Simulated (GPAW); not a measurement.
# BaZn2As2 (I4/mmm) in GPAW: reference runs

Reference runs on BaZn2As2: the cell as given.

All numbers are computed with GPAW 26.7.0; they aren't measurements. Logs are shortened: lines on timing, memory, paths and dates and some standing lists are left out, and cuts for length are marked. The log counts tension as positive stress, the text compression.

## (1) Starting point

The structure is tetragonal, space group I4/mmm (No. 139). Conventional cell: a = 4.108 Å, b = 4.108 Å, c = 13.622 Å, α = 90.00°, β = 90.00°, γ = 90.00°. Ba (site symmetry 4/mmm) is surrounded by 8 As at 3.46 Å and 8 Zn at 3.98 Å. As (site symmetry 4mm) has 4 Zn at 2.55 Å as nearest neighbours. Zn (site symmetry -4m2) is surrounded by 4 As at 2.55 Å and 4 Zn at 2.90 Å.

The cell is a database's computed one.

## (2) Single point, PBE

Input file run.py:

```python
from ase import Atoms
from ase.dft.bandgap import bandgap
from ase.io import write
from ase.units import Bohr, GPa
from gpaw import GPAW, PW
from gpaw.elf import elf_from_dft_calculation

atoms = Atoms(['Ba', 'As', 'As', 'Zn', 'Zn'],
              cell=[[-2.0537858606, 2.0537858606, 6.8109733398],
                    [2.0537858606, -2.0537858606, 6.8109733398],
                    [2.0537858606, 2.0537858606, -6.8109733398]],
              scaled_positions=[[0.0, 0.0, 0.0],
                                [0.36138912, 0.36138912, 0.0],
                                [0.63861088, 0.63861088, 0.0],
                                [0.25, 0.75, 0.5],
                                [0.75, 0.25, 0.5]],
              pbc=True)

calc = GPAW(mode=PW(600),
            xc='PBE',
            kpts={'size': (9, 9, 9), 'gamma': True},
            occupations={'name': 'fermi-dirac', 'width': 0.05},
            nbands=37,
            convergence={'density': 1e-05, 'energy': 1e-05},
            maxiter=150,
            txt='gpaw.txt')
atoms.calc = calc
energy = atoms.get_potential_energy()
forces = atoms.get_forces()
stress = atoms.get_stress()
calc.write('gs.gpw')
write('result.traj', atoms)
print(f'Energy: {energy:.6f} eV')
print('Forces (eV/A):')
print(forces.round(4))
print('Stress (GPa):', (stress / GPa).round(3))
print('Fermi level:', round(calc.get_fermi_level(), 4), 'eV')
print(f'Gap: {bandgap(calc)[0]:.4f} eV, direct: {bandgap(calc, direct=True)[0]:.4f} eV')

# fields on the real-space grid
write('density.cube', atoms, data=calc.get_pseudo_density() * Bohr**3)
write('potential.cube', atoms, data=calc.get_electrostatic_potential())
write('elf.cube', atoms, data=elf_from_dft_calculation(calc).data)
```

Potentials or basis: GPAW PAW data sets (gpaw-data 1.2.1), pw.

Command:

```bash
OMP_NUM_THREADS=1 python run.py
```

gpaw.txt:

```text
__  _  _
 | _ |_)|_||  |
 |__||  | ||/\| - 26.7.0

Input parameters:
  mode=PW(ecut=600.0),
  convergence={'density': 1e-05, 'energy': 1e-05},
  kpts=MonkhorstPack(size=(9, 9, 9), gamma=True),
  maxiter=150,
  nbands=37,
  occupations=Occupations(name='fermi-dirac', width=0.05),
  xc=XC(name='PBE')

Diagonalizing LCAO Hamiltonian
Converting LCAO to pw mode

       As

       As
         Zn
            Zn

       Ba

Atoms  # Å, Bohr magnetons
|   | symbol |         x |         y |        z |    initial magnetic moments |
|---|--------|-----------|-----------|----------|-----------------------------|
| 0 |     Ba |  0.000000 |  0.000000 | 0.000000 | ( 0.0000,  0.0000,  0.0000) |
| 1 |     As |  0.000000 | -0.000000 | 4.922823 | ( 0.0000,  0.0000,  0.0000) |
| 2 |     As | -0.000000 |  0.000000 | 8.699123 | ( 0.0000,  0.0000,  0.0000) |
| 3 |     Zn |  2.053786 |  0.000000 | 3.405487 | ( 0.0000,  0.0000,  0.0000) |
| 4 |     Zn | -0.000000 |  2.053786 | 3.405487 | ( 0.0000,  0.0000,  0.0000) |

Unit cell  # Å
| periodic |         x |         y |         z |  lengths |     angles |
|----------|-----------|-----------|-----------|----------|------------|
|      yes | -2.053786 |  2.053786 |  6.810973 | 7.404420 | 147.793045 |
|      yes |  2.053786 | -2.053786 |  6.810973 | 7.404420 | 147.793045 |
|      yes |  2.053786 |  2.053786 | -6.810973 | 7.404420 |  46.190968 |

Number of symmetries: 16
Symmetry operations  # r_c * U_cc + t_c -> r_c
|    | kind |            matrix            |
|----|------|------------------------------|
|  0 |  σ   |  1, 1, 1,  0, 0,-1,  0,-1, 0 |
|  1 |  C4  |  1, 1, 1,  0, 0,-1, -1, 0, 0 |
|  2 |  E   |  1, 0, 0,  0, 1, 0,  0, 0, 1 |
|  3 |  σ   |  1, 0, 0,  0, 1, 0, -1,-1,-1 |
|  4 |  σ   |  0, 1, 0,  1, 0, 0,  0, 0, 1 |
|  5 |  C2  |  0, 1, 0,  1, 0, 0, -1,-1,-1 |
|  6 |  C2  |  0, 0, 1, -1,-1,-1,  1, 0, 0 |
|  7 |  S4  |  0, 0, 1, -1,-1,-1,  0, 1, 0 |
|  8 |  C4  |  0, 0,-1,  1, 1, 1,  0,-1, 0 |
|  9 |  σ   |  0, 0,-1,  1, 1, 1, -1, 0, 0 |
| 10 |  σ   |  0,-1, 0, -1, 0, 0,  1, 1, 1 |
| 11 |  C2  |  0,-1, 0, -1, 0, 0,  0, 0,-1 |
| 12 |  C2  | -1, 0, 0,  0,-1, 0,  1, 1, 1 |
| 13 |  i   | -1, 0, 0,  0,-1, 0,  0, 0,-1 |
| 14 |  S4  | -1,-1,-1,  0, 0, 1,  1, 0, 0 |
| 15 |  C2  | -1,-1,-1,  0, 0, 1,  0, 1, 0 |

BZ-sampling:
  Number of BZ points: 729
  Number of IBZ points: 75

  Monkhorst-Pack size: [9, 9, 9]
  Monkhorst-Pack shift: [0, 0, 0]

K-points  # in reciprocal-cell coordinates
|     |                                coordinates |     weight |
|-----|--------------------------------------------|------------|
|   0 | (  0.00000000,   0.00000000,   0.00000000) | 0.00137174 |
|   1 | (  0.11111111,  -0.11111111,   0.00000000) | 0.00548697 |
|   2 | (  0.11111111,  -0.11111111,   0.11111111) | 0.00548697 |
|   3 | (  0.11111111,   0.00000000,   0.00000000) | 0.01097394 |
|   4 | (  0.11111111,   0.11111111,  -0.11111111) | 0.00274348 |
|   5 | (  0.22222222,  -0.22222222,   0.00000000) | 0.00548697 |
|   6 | (  0.22222222,  -0.22222222,   0.11111111) | 0.01097394 |
|   7 | (  0.22222222,  -0.22222222,   0.22222222) | 0.00548697 |
|   8 | (  0.22222222,  -0.11111111,   0.00000000) | 0.02194787 |
|   9 | (  0.22222222,  -0.11111111,   0.11111111) | 0.01097394 |
| ... |                                            |            |
|  74 | (  0.44444444,   0.44444444,   0.44444444) | 0.01097394 |

Plane wave coefficients: 3868
Cutoff: 600.0 eV

Spin-components: 1 (collinear spins)
Bands:           37
Projectors:      28
Spin-degeneracy: 2
Datatype:        complex128

Parallelization:
  kpt:    1
  domain: 1
  band:   1

Density:
  Valence electrons: 44.0
  Components: 1
  Grid points: [42 42 42]
  Charge: 0.0  # |e|

Potential:
  Grid points: [42 42 42]

species:
  Ba:
    name:    Barium
    Z:       56.0
    valence: 10
    core:    46
    charge:  0.0  # [|e|]
    compensation charges:
      type: gauss
      rc: 0.37  # [Å]
      lmax: 2
    cutoffs:
      filter: 2.06  # [Å]
      core: 2.33  # [Å]
    projectors
    | kind |    occ | energy [eV] | rcut [Å] |
    |------|--------|-------------|----------|
    |   5s |  2.000 |     -33.644 |    1.164 |
    |   6s |  2.000 |      -3.229 |    1.164 |
    |   5p |  6.000 |     -18.744 |    1.164 |
    |    p |        |       0.000 |    1.164 |
    |    d |        |       0.000 |    1.164 |
    |    d |        |      27.211 |    1.164 |

    Using partial waves for Ba as LCAO basis

  As:
    name:    Arsenic
    Z:       33.0
    valence: 5
    core:    28
    charge:  0.0  # [|e|]
    compensation charges:
      type: gauss
      rc: 0.33  # [Å]
      lmax: 2
    cutoffs:
      filter: 1.87  # [Å]
      core: 2.96  # [Å]
    projectors
    | kind |    occ | energy [eV] | rcut [Å] |
    |------|--------|-------------|----------|
    |   4s |  2.000 |     -14.487 |    1.058 |
    |   4p |  3.000 |      -5.196 |    1.058 |
    |    s |        |      12.725 |    1.058 |
    |    p |        |      22.016 |    1.058 |
    |    d |        |       0.000 |    1.058 |

    Using partial waves for As as LCAO basis

  Zn:
    name:    Zinc
    Z:       30.0
    valence: 12
    core:    18
    charge:  0.0  # [|e|]
    compensation charges:
      type: gauss
      rc: 0.37  # [Å]
      lmax: 2
    cutoffs:
      filter: 2.14  # [Å]
      core: 2.28  # [Å]
    projectors
    | kind |    occ | energy [eV] | rcut [Å] |
    |------|--------|-------------|----------|
    |   4s |  2.000 |      -5.977 |    1.286 |
    |   4p |  0.000 |      -1.117 |    1.270 |
    |   3d | 10.000 |     -10.142 |    1.180 |
    |    s |        |      21.234 |    1.286 |
    |    p |        |      26.095 |    1.270 |
    |    d |        |      17.070 |    1.180 |

    Using partial waves for Zn as LCAO basis

Reference energy: -442006.443017  # eV

eigensolver:
  PPCG
  Converge bands: occupied
  niter=2

density mixing:
  MSR1-Mixer
  Pratt-step length: 0.05
  Maximum mixing coefficient: 0.75
  Old densities: 10
  SVD Regularization: 0.005
  Good broyden scale: 1.0
  Trust region scale: 1.0
  Backstep threshold: 4.0
  History deletion threshold: 6.0
  Fourier metric: weight=20.0, sigma=0.015

occupation numbers:
  Fermi-Dirac:
    width: 0.0500  # eV

poisson solver:
  ecut: 4800.0  # eV

xc functional:
  name: PBE with 2 nearest neighbor stencil

convergence criteria:
- Maximum integral of absolute [dens]ity change: 1e-05 electrons / valence electron
- Maximum [total energy] change in last 3 cyles: 1e-05 eV / valence electron
- Maximum integral of absolute [eigenst]ate change: 4e-08 eV^2 / valence electron
maximum number of iterations: 150

SCF iterations
|iter     | |      energy | eigst |  dens |
|---------|-|-------------|-------|-------|
|iter:   1| |  -17.540190 | +0.73 |       |
|iter:   2| |  -17.462910 | -0.75 | -1.19 |
|iter:   3| |  -17.075024 | -0.90 | -1.24 |
|iter:   4| |  -16.816164 | -1.77 | -1.56 |
|iter:   5| |  -16.809751 | -2.80 | -1.88 |
|iter:   6| |  -16.811212 | -3.78 | -2.28 |
|iter:   7| |  -16.811583 | -4.16 | -2.72 |
|iter:   8| |  -16.811607c| -5.66 | -3.54 |
|iter:   9| |  -16.811612c| -6.54 | -4.04 |
|iter:  10| |  -16.811612c| -7.58c| -4.62 |
|iter:  11| |  -16.811612c| -8.22c| -5.56c|

Converged in 11 steps
Energy contributions relative to reference atoms: (reference = -442006.443017)

Energy contributions:
  Kinetic:          29.135491
  Coulomb:         -21.662876
  Zero:             -0.121516
  External:          0.000000
  Xc:              -24.161731
  Entropy:          -0.001959
  Spinorbit:         0.000000
  ----------------------------
  Free energy:     -16.812592
  Extrapolated:    -16.811612

dipole moment: (-26.022885, -26.022885, 3.906820)  # |e|*Ang

Fermi level: 7.141
Eigenvalues  # (at kpt = [0.000, 0.000, 0.000])
| band index |      eig [eV] | occ [0-2] |
|------------|---------------|-----------|
|          0 |       -21.198 |     2.000 |
|        ... |               |           |
|         13 |         0.048 |     2.000 |
|         14 |         0.138 |     2.000 |
|         15 |         0.347 |     2.000 |
|         16 |         2.105 |     2.000 |
|         17 |         4.694 |     2.000 |
|         18 |         4.694 |     2.000 |
|         19 |         7.046 |     1.740 |
|         20 |         7.046 |     1.740 |
|         21 |         7.285 |     0.107 |
|         22 |         7.471 |     0.003 |
|         23 |         7.892 |     0.000 |
|         24 |         8.465 |     0.000 |
|         25 |         9.338 |     0.000 |
|         26 |         9.829 |     0.000 |
|         27 |        11.070 |     0.000 |
|         28 |        11.070 |     0.000 |
|        ... |               |           |
|         36 |        16.949 |     0.000 |

No gap
No difference between direct/indirect transitions

Forces  # eV/Ang
|       x |        y |        z |
|---------|----------|----------|
| 0.00000 |  0.00000 |  0.00000 |  # Ba   0
| 0.00000 |  0.00000 |  0.36121 |  # As   1
| 0.00000 |  0.00000 | -0.36121 |  # As   2
| 0.00000 | -0.00000 |  0.00000 |  # Zn   3
| 0.00000 | -0.00000 |  0.00000 |  # Zn   4

Stress tensor  # eV/Ang^3
|         x |         y |         z |
|-----------|-----------|-----------|
| -0.013306 | -0.000000 | -0.000000 |
| -0.000000 | -0.013306 | -0.000000 |
| -0.000000 | -0.000000 | -0.010664 |

# Writing to gs.gpw (mode='')
```

Run time: 7.5 min. Hardware: 1 thread of Arm Neoverse V2, shared host; peak memory 0.49 GiB.

What came out:

```yaml
Free_energy: -16.8126 eV
Pressure: 2.0 GPa
Largest_force: 0.361 eV/Å
Band_gap_on_the_k_mesh: none (metal or under the smearing width)
```

Forces in eV/Å, atoms in the order of the input:
```
Ba   0.000  0.000  0.000
As   0.000  0.000  0.361
As   0.000  0.000 -0.361
Zn   0.000  0.000  0.000
Zn   0.000  0.000  0.000
```

Levels at points of the mesh, in eV from the Fermi level:
```csv
k point,band 19,band 20,band 21,band 22,band 23,band 24,band 25,band 26
"(0.00, 0.00, 0.00)",-2.45,-0.09,-0.09,0.14,0.33,0.75,1.32,2.20
```

Caveat: the program warned that so skewed a cell can give wrong results. The run has no spin-orbit coupling, so splittings on Ba are missing.
